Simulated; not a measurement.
# InBiO3: the band gap up the ladder of functionals

The task here is to estimate one member of a computed series from the others.

Code: an electronic-structure code. PAW datasets, plane waves. Calculated at 0 K for a non-magnetic cell.

### Starting point

The cell was relaxed beforehand with r2SCAN.

Space group Pna2_1 (No. 33), orthorhombic; conventional cell a = 5.965 Å, b = 5.624 Å, c = 8.437 Å, 14.15 Å³ an atom. Around In lie 6 O at 2.14–2.29 Å; around Bi lie 4 O at 2.19–2.44 Å; around O lie 2 In at 2.17–2.19 Å and 1 Bi at 2.29 Å; around O lie 2 In at 2.14–2.29 Å and 2 Bi at 2.28–2.44 Å; around O lie 2 In at 2.15–2.21 Å and 1 Bi at 2.19 Å.

Coordinates:

```
CELL_PARAMETERS angstrom
5.96499 0.00000 0.00000
0.00000 5.62357 0.00000
0.00000 0.00000 8.43743
ATOMIC_POSITIONS crystal
In 0.50222 0.99764 0.48337
In 0.49778 0.00236 0.98337
In 0.99778 0.49764 0.98337
In 0.00222 0.50236 0.48337
Bi 0.93808 0.99507 0.20418
Bi 0.43808 0.50493 0.20418
Bi 0.56192 0.49507 0.70418
Bi 0.06192 0.00493 0.70418
O 0.79534 0.80295 0.56158
O 0.45432 0.11097 0.74229
O 0.54568 0.88903 0.24229
O 0.16711 0.16308 0.47888
O 0.33289 0.66308 0.97888
O 0.66711 0.33692 0.47888
O 0.83289 0.83692 0.97888
O 0.04568 0.61097 0.24229
O 0.20466 0.19705 0.06158
O 0.29534 0.69705 0.56158
O 0.95432 0.38903 0.74229
O 0.70466 0.30295 0.06158
```

Set-up of the first run:

input.yaml reads:

```yaml
crystal:
  lattice:
    - [5.964990201, 0.0, 0.0]
    - [0.0, 5.6235655823, 0.0]
    - [0.0, 0.0, 8.4374341199]
  atoms:
    - { symbol: In, position: [0.5022235821, 0.9976400306, 0.483372856] }
    - { symbol: In, position: [0.4977764179, 0.0023599694, 0.983372856] }
    - { symbol: In, position: [0.9977764179, 0.4976400306, 0.983372856] }
    - { symbol: In, position: [0.0022235821, 0.5023599694, 0.483372856] }
    - { symbol: Bi, position: [0.9380843316, 0.9950726201, 0.204182852] }
    - { symbol: Bi, position: [0.4380843316, 0.5049273799, 0.204182852] }
    - { symbol: Bi, position: [0.5619156684, 0.4950726201, 0.704182852] }
    - { symbol: Bi, position: [0.0619156684, 0.0049273799, 0.704182852] }
    - { symbol: O, position: [0.7953361164, 0.8029539786, 0.5615784176] }
    - { symbol: O, position: [0.4543201563, 0.1109734148, 0.7422881015] }
    - { symbol: O, position: [0.5456798437, 0.8890265852, 0.2422881015] }
    - { symbol: O, position: [0.1671118311, 0.1630827668, 0.4788787729] }
    - { symbol: O, position: [0.3328881689, 0.6630827668, 0.9788787729] }
    - { symbol: O, position: [0.6671118311, 0.3369172332, 0.4788787729] }
    - { symbol: O, position: [0.8328881689, 0.8369172332, 0.9788787729] }
    - { symbol: O, position: [0.0456798437, 0.6109734148, 0.2422881015] }
    - { symbol: O, position: [0.2046638836, 0.1970460214, 0.0615784176] }
    - { symbol: O, position: [0.2953361164, 0.6970460214, 0.5615784176] }
    - { symbol: O, position: [0.9543201563, 0.3890265852, 0.7422881015] }
    - { symbol: O, position: [0.7046638836, 0.3029539786, 0.0615784176] }
kpoints:
  mp_grid: { grid: [4, 4, 4] }
  band_path:
    path:
      - [[0.0, 0.0, 0.0], [0.5, 0.0, 0.0], [0.5, 0.5, 0.0], [0.0, 0.5, 0.0], [0.0, 0.0, 0.0], [0.0, 0.0, 0.5], [0.5, 0.0, 0.5], [0.5, 0.5, 0.5], [0.0, 0.5, 0.5], [0.0, 0.0, 0.5]]
      - [[0.5, 0.0, 0.0], [0.5, 0.0, 0.5]]
      - [[0.0, 0.5, 0.0], [0.0, 0.5, 0.5]]
      - [[0.5, 0.5, 0.0], [0.5, 0.5, 0.5]]
    npoints: 10
hamiltonian:
  xc: pbe
scf:
  occupations: { method: fermi_dirac, width: 0.02 }
  n_extra_bands: 9
output:
  forces: true
  stress: true
  eigenvalues: true
  write_density: true
  write_potential: true
  elf: true
  volumetric_format: npy
```

Among the steps run: PBE band path; Single point with r2SCAN; Single point with HSE06; Single point with PBE+SOC; PBE0 at the same geometry.

One of the session's tables, all rows but one given; the rest of the session is left out.

| level | gap (eV) |
| --- | --- |
| PBE | ? |
| r2SCAN | 3.50 |
| HSE06 | 4.22 |
| PBE+SOC | 2.68 |
| PBE0 | 4.93 |

**Question.** Estimate the row for PBE.

As computed: gap (eV): 3.02. In the column «gap (eV)» it lies between PBE+SOC (2.68) and r2SCAN (3.50).

Meshes: PBE 4×4×4, r2SCAN 4×4×4, HSE06 4×4×2, PBE+SOC 4×4×4, PBE0 4×4×2

What this shows: The gap runs from 2.68 eV (PBE+SOC) to 4.93 eV (PBE0). Against HSE06, PBE is short by 1.20 eV, at 72 % of it, and r2SCAN 83 %. PBE0 lies 0.71 eV above HSE06, which differs from it by screening the long-range exchange.

Caveats from the session: Warnings in the runs' records: stress exchange threshold loose, stress scf threshold loose.

Timing: 5 timed runs behind this (inputs of 20 atoms) took 11 s to 3.2 min of wall time each (median 22 s), on one NVIDIA H100 GPU, with 2 threads of AMD EPYC 7R13 (Zen 3). Among them: r2SCAN single point, 11 s; PBE band structure, 22 s; PBE0 single point, 3.1 min; HSE06 single point, 3.2 min. The times give a sense of scale, and aren't a controlled comparison. The hosts were shared, so the times are rough. The program was a development build.
